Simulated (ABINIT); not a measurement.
A run of ABINIT 10.8.3 (patched build):

run.abi

```
# Datasets
ndtset 3

# Pseudopotentials
pp_dirpath "./"
pseudos "La.LDA_PW-JTH.xml, N.LDA_PW-JTH.xml"

# Structure
acell 8.4253155808 8.4253155808 7.0980173042
rprim
     1.0000000000     0.0000000000     0.0000000000
     0.0000000000     1.0000000000     0.0000000000
     0.0000000000     0.0000000000     1.0000000000
ntypat 2
znucl 57 7
natom 4
typat 1 1 2 2
xred
            0.0            1/2   0.7385100000
            1/2            0.0   0.2614900000
            0.0            0.0            0.0
            1/2            1/2            0.0

# Plane-wave basis
ecut 598.650497 eV
pawecutdg 44.0

# k points
ngkpt 4 4 6
nshiftk 1
shiftk 0.5 0.5 0.5

# Exchange and correlation
ixc 7

# Bands and occupations
nband 16
occopt 1

# SCF cycle
nstep 80
diemac 6.0

# Output
prteig 0
prtebands 0
prtwf 0
prtden 0
prtpot 0

# Dataset 1: ground state
kptopt1 1
tolvrs1 1.0e-11
prtwf1 1
tolwfr1 1.0e-15

# Dataset 2: derivatives of the wave functions by k
iscf2 -3
rfelfd2 2
rfdir2 1 1 1
getwfk2 1
kptopt2 2
nqpt2 1
qpt2 0.0 0.0 0.0
tolwfr2 1.0e-18
prtwf2 1

# Dataset 3: response at q = 0 to electric field
rfelfd3 3
rfdir3 1 1 1
getwfk3 1
getddk3 2
kptopt3 2
nqpt3 1
qpt3 0.0 0.0 0.0
tolvrs3 1.0e-8
```

Contents of mrgddb.in:

```
merged_DDB
LaN
2
runo_DS1_DDB
runo_DS3_DDB
```

anaddb.abi

```
ddb_filepath "merged_DDB"
output_file "anaddb.abo"
outdata_prefix "ana"
asr 2
chneut 1
dipdip 1
dieflag 2
enunit 0
```

Potentials or basis: JTH PAW LDA v2.0.

Command:

```sh
$ mpirun --bind-to none -np 4 abinit run.abi > log 2>&1
$ mrgddb < mrgddb.in > mrgddb.log 2>&1
$ anaddb anaddb.abi > anaddb.log 2>&1
```

Hardware: 4 MPI ranks on Arm Neoverse V1, with other jobs on the host.

Question: Estimate the wall time of this run.

Answer: It took 2.8 min on 4 MPI ranks on Arm Neoverse V1, with other jobs on the host, peak memory 0.84 GiB a rank. Counts: scf iterations 106, mpi ranks 4, k points 9, bands 16, plane waves 2500.
